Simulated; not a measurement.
Property card for ZnNi

The calculation used DFT r2SCAN, scalar-relativistic, plane waves, PAW.

Plane waves to 500 eV, a k mesh through Γ of 14×14×14 on the computed 2-atom cell and Gaussian smearing (0.10 eV); collinear spin from starting moments 0 0.23 μB.

The structure is relaxed at this level of theory with its symmetry kept. Whether it is the stable form of this composition wasn't checked.

```xyz
2
Lattice="2.8498 0.0000 0.0000 0.0000 2.8498 0.0000 0.0000 0.0000 2.8498" Properties=species:S:1:pos:R:3 pbc="T T T"
Zn    1.4249    1.4249    1.4249
Ni    0.0000    0.0000    0.0000
```

Problem. Formation energy from the elements' standard states (uncorrected)?

Solution. -0.243 eV/atom.

Problem. Density of states at the Fermi level?

Solution. 0.67 states/eV per cell.

Problem. Löwdin character within 0.5 eV of the Fermi level?

Solution. Ni 3d 61 %, Ni 4s 16 %, unprojected 16 %.

Problem. Bulk modulus?

Solution. 168 GPa.

Problem. Its pressure derivative?

Solution. 4.6.

Problem. Bader charges (e)?

Solution. Zn (1 in the cell) 0.23, Ni (1 in the cell) -0.23.

Problem. Total moment?

Solution. 0.19 μB per cell.

Problem. Site moments (μB; atoms counted from 1 over the whole cell)?

Solution. Ni (atom 2) 0.21.

The state reached may not be the lowest one.

Only this magnetic start was tried.

Time and hardware: 11 of the runs behind this took 21 s to 1.9 min of wall time each (median 32 s), on one thread of Arm Neoverse V1 or Arm Neoverse V2 (where recorded). Of these: r2SCAN single point (7 runs), 24 s to 1.9 min each; r2SCAN cell relaxation, 76 s. The times give a sense of scale, and aren't a controlled comparison. Some hosts were shared with other jobs. The program was a development build.
